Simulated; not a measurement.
**ZrBrN: input, output and frames of a trajectory**

All numbers below come from DFT PBE+D3(BJ), scalar-relativistic, plane waves, PAW. Cutoff 420 eV, shifted (0.5, 0.5, 0.5 steps) 2×2×2 k-points, Fermi–Dirac smearing of 0.22 eV. The mesh is coarse. No spin polarisation.

18 atoms, starting at 1.10 times the perfect crystal's volume (space group Pmmn, the cell as given, not relaxed at this level); constant energy, velocities drawn at 2600 K, fixed cell; 35 steps of 4 fs. The run is short and not equilibrated. The time step is on the long side.

The calculation hadn't finished when its time ran out.

It took 4.9 min on 4 threads of Arm Neoverse N1, on a shared host, peak memory 1.1 GiB.

Command:
```bash
dft run input.yaml --threads 4 --pin off --max-ram 5120MiB --backend cpu --events-out ev --progress --plain --runs-dir out
```

Input:
```yaml
crystal:
  lattice:
    - [3.6965950934, 4.2488649552, 0.0]
    - [-7.3931901869, 4.2488649552, 0.0]
    - [0.0, 0.0, 8.9818692846]
  atoms:
    - { symbol: Zr, position: [0.6666666667, 0.8333333333, 0.095] }
    - { symbol: Zr, position: [0.3333333333, 0.1666666667, 0.095] }
    - { symbol: Zr, position: [0.0, 0.5, 0.095] }
    - { symbol: Zr, position: [0.5, 0.5, 0.905] }
    - { symbol: Zr, position: [0.1666666667, 0.8333333333, 0.905] }
    - { symbol: Zr, position: [0.8333333333, 0.1666666667, 0.905] }
    - { symbol: Br, position: [0.8333333333, 0.6666666667, 0.35] }
    - { symbol: Br, position: [0.5, 1.0, 0.35] }
    - { symbol: Br, position: [0.1666666667, 0.3333333333, 0.35] }
    - { symbol: Br, position: [0.3333333333, 0.6666666667, 0.65] }
    - { symbol: Br, position: [0.0, 0.0, 0.65] }
    - { symbol: Br, position: [0.6666666667, 0.3333333333, 0.65] }
    - { symbol: "N", position: [0.8333333333, 0.6666666667, 0.965] }
    - { symbol: "N", position: [0.5, 1.0, 0.965] }
    - { symbol: "N", position: [0.1666666667, 0.3333333333, 0.965] }
    - { symbol: "N", position: [0.3333333333, 0.6666666667, 0.035] }
    - { symbol: "N", position: [0.0, 0.0, 0.035] }
    - { symbol: "N", position: [0.6666666667, 0.3333333333, 0.035] }
basis:
  ecutwfc: 420
kpoints:
  mp_grid: { grid: [2, 2, 2], shift: [0.5, 0.5, 0.5] }
hamiltonian:
  xc: pbe
  dispersion: d3bj
scf:
  occupations: { method: fermi_dirac, width: 0.2241 }
  lower_state_search: "off"
  convergence: { dr2_threshold: 1.0e-07 }
output:
  forces: true
  stress: true
md:
  timestep: 4.0
  n_steps: 35
  ensemble: nve
  temperature: 2600.0
  initial_velocities: maxwell_boltzmann
  seed: 12295
```

Output (its end):
```
...
Free energy (F): -44136.512131 eV
Harris-Foulkes:  -44136.512131 eV  (|F-HF|=9.30e-9)
Internal energy: -44136.425779 eV  (E = F + TS)
E sigma→0 (E₀):  -44136.468955 eV
Entropy (-TS):   -0.086352 eV (-4.797 meV/atom)
Fermi energy:    6.112871 eV
--- Per-component energies (eV) ---
  E_band       = -1263.656838
  E_kinetic    = 3587.546348
  E_local      = -15060.821820  (includes V_loc(G=0)·N_el)
  E_nonlocal   = 1161.059108
  E_hartree    = 5969.576156
  E_xc         = -2923.139208
  E_vxc        = -2232.134382  (∫ρ·V_xc dr)
  E_paw        = -31961.661031  (= ΣΔE_a)
  E_vpaw       = -658.458946  (= ΣTr[D̂ρ^β])
  E_aug_tail   = 0.000707  (compensation charges beyond the density's cutoff)
  E_ewald      = -4904.481557
  E_disp       = -4.504484  (pairwise vdW)
  E_smearing   = -0.086352  (= −TS)
  E_closure    = 0.000000  (closes the sum)
  Σ components = -44136.512131   (vs F -44136.512131, Δ=0.00e0)
--- Forces (eV/Å), atoms counted from 1 ---
  atom   1  Zr    -0.76048104     0.52911368     2.59644126
  atom   2  Zr     2.52250815    -0.60043683     0.89536885
  atom   3  Zr    -0.85053253     0.92647684    -1.20003570
  atom   4  Zr     1.61242539    -1.56281231    -2.50290588
  atom   5  Zr    -0.17290555     1.72607130     0.15284645
  atom   6  Zr    -0.60226957    -0.75699707    -2.74497374
  atom   7  Br     0.99199488    -0.68780200    -0.81926826
  atom   8  Br    -0.32320086    -0.33512957    -0.81584620
  atom   9  Br     0.36089020     0.13208443     1.62577035
  atom  10  Br     0.07733305     0.18347092    -0.89201534
  atom  11  Br    -0.41867091    -0.08394207     0.68796200
  atom  12  Br     0.11302688     0.56474381     0.51114443
  atom  13  N     -0.38928916    -1.34234540     0.59468043
  atom  14  N     -0.79502105     1.55027235    -0.08431108
  atom  15  N      2.25895806    -0.79830752     1.08262696
  atom  16  N     -0.62156921     0.26304334     2.11394523
  atom  17  N     -0.27668541     0.67159396    -1.68522810
  atom  18  N     -2.72658124    -0.37912647     0.48398638
  max |Σ_I F_I| component: 1.88e-4 eV/Å
--- Stress (GPa, compression-positive) ---
       -0.948484      -0.315851       0.161760
       -0.315851      -1.259819      -0.702212
        0.161760      -0.702212       0.816014
  P = ⅓ Tr σ = -0.4641 GPa (-4.641 kbar)
End of that report.
Error: SIGTERM received: cancelled by the caller after 31 completed MD steps
```

Frames along the run (Å, eV/Å; dE is the potential energy from the first frame):

```xyz
18
Lattice="3.697 4.249 0.000 -7.393 4.249 0.000 0.000 0.000 8.982" Properties=species:S:1:pos:R:3:forces:R:3 pbc="T T T" time_fs=0.00 dE_eV=0.0000 T_K=2600
Zr   -3.697    6.373    0.853    0.000    0.000    0.648
Zr    0.000    2.124    0.853    0.000    0.000    0.648
Zr   -3.697    2.124    0.853    0.000    0.000    0.648
Zr   -1.848    4.249    8.129    0.000    0.000   -0.648
Zr   -5.545    4.249    8.129    0.000    0.000   -0.648
Zr    1.848    4.249    8.129    0.000    0.000   -0.648
Br   -1.848    6.373    3.144    0.000    0.000   -1.421
Br   -5.545    6.373    3.144    0.000    0.000   -1.421
Br   -1.848    2.124    3.144    0.000    0.000   -1.421
Br   -3.697    4.249    5.838    0.000    0.000    1.421
Br    0.000    0.000    5.838    0.000    0.000    1.421
Br    0.000    4.249    5.838    0.000    0.000    1.421
N    -1.848    6.373    8.668    0.000    0.000    0.486
N    -5.545    6.373    8.668    0.000    0.000    0.486
N    -1.848    2.124    8.668    0.000    0.000    0.486
N    -3.697    4.249    0.314    0.000    0.000   -0.486
N     0.000    0.000    0.314    0.000    0.000   -0.486
N     0.000    4.249    0.314    0.000    0.000   -0.486
18
Lattice="3.697 4.249 0.000 -7.393 4.249 0.000 0.000 0.000 8.982" Properties=species:S:1:pos:R:3:forces:R:3 pbc="T T T" time_fs=12.00 dE_eV=1.9077 T_K=1756
Zr   -3.751    6.287    0.870    1.324    1.557    2.274
Zr    0.055    2.142    0.840    0.348    1.031    1.712
Zr   -3.656    2.203    0.796   -0.074   -2.045    3.266
Zr   -1.928    4.241    8.066    1.736    0.588    1.211
Zr   -5.528    4.252    8.173    0.821   -0.323   -1.570
Zr    1.890    4.192    8.053   -0.628    0.679    0.827
Br   -1.952    6.434    3.166    0.098   -0.018   -1.065
Br   -5.659    6.401    3.078    0.357   -0.057   -0.952
Br   -1.791    2.151    3.159   -0.194   -0.042   -1.272
Br   -3.686    4.227    5.789    0.281   -0.037    1.502
Br   -0.034   -0.005    5.882    0.253    0.029    1.063
Br    0.047    4.183    5.918   -0.055    0.093    1.006
N    -1.869    6.284    8.978    0.748    0.308   -2.507
N    -5.492    6.499    8.658    0.446   -1.290   -0.439
N    -1.741    2.274    8.912   -0.950   -0.824   -2.245
N    -3.630    4.289    0.431   -1.056   -0.644   -1.777
N     0.328   -0.022    0.284   -3.649    0.699    0.593
N     0.124    4.265    0.370    0.196    0.296   -1.624
18
Lattice="3.697 4.249 0.000 -7.393 4.249 0.000 0.000 0.000 8.982" Properties=species:S:1:pos:R:3:forces:R:3 pbc="T T T" time_fs=24.00 dE_eV=2.6265 T_K=1426
Zr   -3.786    6.223    0.919    2.365    2.504    1.760
Zr    0.113    2.175    0.850   -0.409    1.096    0.389
Zr   -3.616    2.251    0.786    0.108   -3.399    3.625
Zr   -1.982    4.241    8.020    2.697    0.679    1.400
Zr   -5.502    4.251    8.195   -0.479   -0.440   -1.552
Zr    1.923    4.145    7.989   -0.458    1.336    1.827
Br   -2.053    6.494    3.171    0.125   -0.049   -0.716
Br   -5.767    6.428    2.997    0.944   -0.087   -0.081
Br   -1.737    2.176    3.153   -0.439   -0.016   -1.142
Br   -3.672    4.204    5.766    0.232   -0.038    1.446
Br   -0.064   -0.009    5.943    0.778    0.078    0.201
Br    0.092    4.118    6.015   -0.411    0.095    0.051
N    -1.831    6.225    9.063   -0.275    0.466   -2.737
N    -5.402    6.498    8.616   -0.121   -2.066   -0.133
N    -1.716    2.352    8.954   -0.694   -0.264   -2.503
N    -3.660    4.275    0.384   -0.997   -0.252   -1.376
N     0.329    0.017    0.301   -2.666    0.418    0.350
N     0.262    4.304    0.279   -0.300   -0.061   -0.807
18
Lattice="3.697 4.249 0.000 -7.393 4.249 0.000 0.000 0.000 8.982" Properties=species:S:1:pos:R:3:forces:R:3 pbc="T T T" time_fs=32.00 dE_eV=2.1659 T_K=1622
Zr   -3.790    6.201    0.966    2.537    2.421    0.126
Zr    0.149    2.205    0.862   -1.667    0.423   -1.475
Zr   -3.589    2.256    0.809    0.204   -3.413    2.097
Zr   -1.996    4.247    8.002    2.659    0.707    0.645
Zr   -5.486    4.246    8.195   -2.757   -0.532   -1.069
Zr    1.941    4.125    7.961    0.459    0.932    2.531
Br   -2.120    6.534    3.166    0.212   -0.090   -0.573
Br   -5.830    6.445    2.941    1.498   -0.078    0.845
Br   -1.705    2.193    3.137   -0.670    0.041   -1.148
Br   -3.659    4.189    5.765    0.033   -0.016    1.336
Br   -0.077   -0.012    5.986    1.167    0.116   -0.547
Br    0.119    4.075    6.081   -0.752    0.078   -0.814
N    -1.813    6.211    8.970   -0.561    0.693   -1.343
N    -5.345    6.391    8.578   -0.761   -0.824    0.289
N    -1.741    2.384    8.845   -0.236   -0.187   -1.025
N    -3.733    4.247    0.275    0.086    0.098    0.119
N     0.168    0.068    0.340   -0.231   -0.081   -0.583
N     0.340    4.330    0.169   -1.222   -0.288    0.590
18
Lattice="3.697 4.249 0.000 -7.393 4.249 0.000 0.000 0.000 8.982" Properties=species:S:1:pos:R:3:forces:R:3 pbc="T T T" time_fs=44.00 dE_eV=3.2846 T_K=1134
Zr   -3.766    6.197    1.035    1.689    1.503   -2.607
Zr    0.181    2.255    0.857   -2.916   -0.491   -3.638
Zr   -3.545    2.222    0.866    0.319   -2.190   -1.307
Zr   -1.985    4.265    7.979    1.739    0.950   -0.487
Zr   -5.498    4.230    8.180   -3.509   -1.605   -1.726
Zr    1.975    4.105    7.951    0.859    0.601    3.078
Br   -2.216    6.592    3.151    0.469   -0.118   -0.231
Br   -5.902    6.470    2.872    2.304   -0.080    2.242
Br   -1.668    2.219    3.098   -1.045    0.104   -1.066
Br   -3.641    4.166    5.782   -0.173    0.042    0.972
Br   -0.078   -0.013    6.042    1.425    0.128   -1.415
Br    0.148    4.013    6.166   -1.118    0.019   -1.983
N    -1.829    6.248    8.749   -0.469    0.775    1.303
N    -5.328    6.202    8.553   -1.202    2.648    1.120
N    -1.800    2.405    8.625   -0.139   -1.275    1.482
N    -3.807    4.209    0.152    2.170    0.009    2.475
N    -0.082    0.133    0.358    1.455   -0.676   -0.249
N     0.347    4.346    0.070   -1.856   -0.343    2.037
18
Lattice="3.697 4.249 0.000 -7.393 4.249 0.000 0.000 0.000 8.982" Properties=species:S:1:pos:R:3:forces:R:3 pbc="T T T" time_fs=56.00 dE_eV=2.6113 T_K=1430
Zr   -3.716    6.216    1.067    0.341    0.675   -3.570
Zr    0.170    2.299    0.800   -2.908   -0.594   -2.888
Zr   -3.497    2.154    0.905    0.556   -0.924   -2.333
Zr   -1.947    4.296    7.953    1.072   -0.060    0.993
Zr   -5.559    4.193    8.143   -0.703   -0.790    0.362
Zr    2.020    4.095    7.988   -0.869    1.175    3.135
Br   -2.304    6.648    3.133    0.825   -0.063    0.397
Br   -5.935    6.493    2.840    2.312   -0.091    2.255
Br   -1.648    2.246    3.040   -1.287    0.027   -0.762
Br   -3.625    4.143    5.815   -0.320    0.109    0.702
Br   -0.056   -0.013    6.075    1.277    0.063   -1.467
Br    0.157    3.951    6.218   -1.038    0.012   -2.258
N    -1.892    6.356    8.635   -0.407    0.076    1.482
N    -5.421    6.231    8.629   -0.466    1.435    0.628
N    -1.872    2.315    8.529   -0.003   -0.775    1.389
N    -3.712    4.184    0.237   -0.175    0.875    1.017
N    -0.191    0.132    0.348    2.438   -0.995   -0.050
N     0.186    4.328    0.153   -0.647   -0.154    0.964
18
Lattice="3.697 4.249 0.000 -7.393 4.249 0.000 0.000 0.000 8.982" Properties=species:S:1:pos:R:3:forces:R:3 pbc="T T T" time_fs=68.00 dE_eV=1.8655 T_K=1765
Zr   -3.661    6.247    1.046   -0.866    0.454   -2.487
Zr    0.114    2.332    0.702   -2.814   -1.677    0.688
Zr   -3.441    2.073    0.912   -0.279    0.746   -0.990
Zr   -1.894    4.327    7.942   -0.276   -0.267    2.865
Zr   -5.633    4.145    8.110    0.394    0.624    1.762
Zr    2.053    4.104    8.071   -0.992    1.754    1.894
Br   -2.378    6.703    3.122    1.137   -0.015    0.868
Br   -5.928    6.515    2.845    1.473   -0.068    1.078
Br   -1.651    2.274    2.968   -1.279   -0.172   -0.391
Br   -3.615    4.123    5.862   -0.265    0.128    0.528
Br   -0.012   -0.011    6.083    0.596   -0.032   -1.027
Br    0.150    3.889    6.232   -0.625    0.042   -1.585
N    -1.988    6.464    8.658    0.720   -1.530    0.084
N    -5.549    6.398    8.757    1.510   -0.817   -1.112
N    -1.941    2.150    8.564    0.674    0.206    0.091
N    -3.612    4.231    0.423   -0.576    0.182   -0.912
N    -0.071    0.039    0.327    1.502   -0.343   -0.544
N    -0.046    4.304    0.325   -0.035    0.785   -0.812
18
Lattice="3.697 4.249 0.000 -7.393 4.249 0.000 0.000 0.000 8.982" Properties=species:S:1:pos:R:3:forces:R:3 pbc="T T T" time_fs=80.00 dE_eV=2.6083 T_K=1431
Zr   -3.618    6.283    0.989   -1.260   -0.289   -0.632
Zr    0.018    2.341    0.613   -0.664   -1.649    2.476
Zr   -3.391    2.004    0.904   -2.354    2.439    0.538
Zr   -1.845    4.356    7.973   -1.931    0.908    2.583
Zr   -5.699    4.104    8.101    3.237    0.644    0.495
Zr    2.072    4.138    8.182   -0.047    1.079   -0.672
Br   -2.433    6.758    3.125    1.184   -0.040    0.812
Br   -5.897    6.535    2.869    0.519   -0.009   -0.023
Br   -1.675    2.299    2.890   -0.826   -0.324   -0.014
Br   -3.609    4.104    5.917   -0.077    0.073    0.300
Br    0.042   -0.010    6.073   -0.269   -0.057   -0.521
Br    0.131    3.828    6.219   -0.033    0.100   -0.624
N    -2.008    6.429    8.688    1.998   -1.728   -1.212
N    -5.552    6.501    8.792    0.687   -1.200   -0.814
N    -1.938    1.999    8.609    1.444    0.519   -0.703
N    -3.565    4.287    0.527   -0.255   -1.471   -1.711
N     0.170   -0.075    0.265   -2.627    1.493    0.681
N    -0.276    4.336    0.429    1.274   -0.488   -0.960
18
Lattice="3.697 4.249 0.000 -7.393 4.249 0.000 0.000 0.000 8.982" Properties=species:S:1:pos:R:3:forces:R:3 pbc="T T T" time_fs=92.00 dE_eV=3.2652 T_K=1130
Zr   -3.594    6.314    0.920   -1.291   -1.735    0.087
Zr   -0.087    2.326    0.560    2.987   -1.017    2.981
Zr   -3.375    1.969    0.900   -2.768    2.645   -0.403
Zr   -1.824    4.395    8.039   -2.617   -0.677   -0.218
Zr   -5.716    4.072    8.099    4.720    0.589   -0.217
Zr    2.090    4.185    8.282   -0.468   -1.769   -3.102
Br   -2.467    6.812    3.141    1.036   -0.194    0.135
Br   -5.855    6.556    2.894    0.165   -0.033   -0.572
Br   -1.713    2.318    2.813   -0.305   -0.300    0.594
Br   -3.605    4.087    5.977   -0.203    0.011    0.120
Br    0.092   -0.010    6.054   -0.570   -0.026    0.019
Br    0.112    3.769    6.195    0.189    0.231    0.048
N    -1.861    6.264    8.620    0.001    2.705   -0.023
N    -5.488    6.484    8.750   -0.585   -1.277    0.047
N    -1.823    1.909    8.601   -1.127    1.613   -0.034
N    -3.548    4.220    0.473   -0.352   -0.608   -1.091
N     0.186   -0.066    0.270   -1.985    0.639    1.277
N    -0.371    4.329    0.453    3.172   -0.794    0.352
18
Lattice="3.697 4.249 0.000 -7.393 4.249 0.000 0.000 0.000 8.982" Properties=species:S:1:pos:R:3:forces:R:3 pbc="T T T" time_fs=100.00 dE_eV=3.3770 T_K=1085
Zr   -3.589    6.322    0.874   -1.903   -1.635    0.659
Zr   -0.135    2.306    0.549    4.760   -1.262    3.353
Zr   -3.387    1.969    0.896   -2.573    2.254   -0.955
Zr   -1.832    4.418    8.085   -1.526   -2.497   -1.152
Zr   -5.688    4.056    8.096    3.308    1.704    0.646
Zr    2.098    4.205    8.325   -1.951   -3.000   -3.616
Br   -2.479    6.846    3.154    0.947   -0.350   -0.374
Br   -5.826    6.569    2.906    0.144   -0.115   -0.706
Br   -1.743    2.328    2.766   -0.035   -0.209    1.118
Br   -3.604    4.076    6.019   -0.287    0.050    0.091
Br    0.120   -0.010    6.040   -0.540   -0.044    0.378
Br    0.100    3.731    6.178    0.086    0.337    0.290
N    -1.745    6.263    8.562   -1.095    3.422    1.075
N    -5.471    6.405    8.719   -0.176   -0.749    0.134
N    -1.787    1.927    8.587   -2.505    1.485   -0.381
N    -3.554    4.134    0.372   -0.296    0.746   -0.518
N     0.073   -0.017    0.347    1.367   -0.711    0.176
N    -0.276    4.282    0.476    2.276    0.572   -0.218
18
Lattice="3.697 4.249 0.000 -7.393 4.249 0.000 0.000 0.000 8.982" Properties=species:S:1:pos:R:3:forces:R:3 pbc="T T T" time_fs=112.00 dE_eV=3.0384 T_K=1236
Zr   -3.606    6.315    0.816   -2.017   -0.432    1.581
Zr   -0.149    2.260    0.573    3.764   -1.149    2.143
Zr   -3.437    1.996    0.877   -2.154    2.033   -0.915
Zr   -1.860    4.424    8.140    0.246   -1.566   -1.478
Zr   -5.605    4.058    8.098    1.739    3.998   -0.176
Zr    2.083    4.199    8.345   -2.627   -2.075   -2.886
Br   -2.484    6.892    3.167    0.911   -0.577   -0.811
Br   -5.779    6.587    2.913   -0.028   -0.258   -0.844
Br   -1.786    2.341    2.713    0.323   -0.009    1.654
Br   -3.607    4.060    6.082   -0.021    0.182   -0.207
Br    0.154   -0.011    6.027   -0.620   -0.069    0.666
Br    0.084    3.680    6.158   -0.007    0.473    0.535
N    -1.666    6.458    8.566   -1.434   -3.307    1.650
N    -5.454    6.244    8.686    0.138    1.157    0.357
N    -1.905    2.059    8.539    0.621   -0.093    0.107
N    -3.581    4.084    0.188    0.192    2.212    0.721
N     0.008   -0.005    0.470    1.064   -0.931   -0.899
N     0.029    4.262    0.478   -0.092    0.412   -1.198
18
Lattice="3.697 4.249 0.000 -7.393 4.249 0.000 0.000 0.000 8.982" Properties=species:S:1:pos:R:3:forces:R:3 pbc="T T T" time_fs=124.00 dE_eV=2.4973 T_K=1476
Zr   -3.651    6.300    0.781   -0.760    0.529    2.596
Zr   -0.105    2.198    0.631    2.523   -0.600    0.895
Zr   -3.520    2.054    0.844   -0.851    0.926   -1.200
Zr   -1.885    4.405    8.171    1.612   -1.563   -2.503
Zr   -5.497    4.113    8.099   -0.173    1.726    0.153
Zr    2.032    4.161    8.320   -0.602   -0.757   -2.745
Br   -2.474    6.928    3.167    0.992   -0.688   -0.819
Br   -5.734    6.600    2.905   -0.323   -0.335   -0.816
Br   -1.825    2.353    2.687    0.361    0.132    1.626
Br   -3.609    4.047    6.142    0.077    0.183   -0.892
Br    0.178   -0.013    6.024   -0.419   -0.084    0.688
Br    0.068    3.638    6.147    0.113    0.565    0.511
N    -1.721    6.410    8.721   -0.389   -1.342    0.595
N    -5.434    6.184    8.683   -0.795    1.550   -0.084
N    -1.979    2.190    8.503    2.259   -0.798    1.083
N    -3.603    4.226    0.079   -0.622    0.263    2.114
N     0.046   -0.070    0.506   -0.277    0.672   -1.685
N     0.323    4.279    0.382   -2.727   -0.379    0.484
```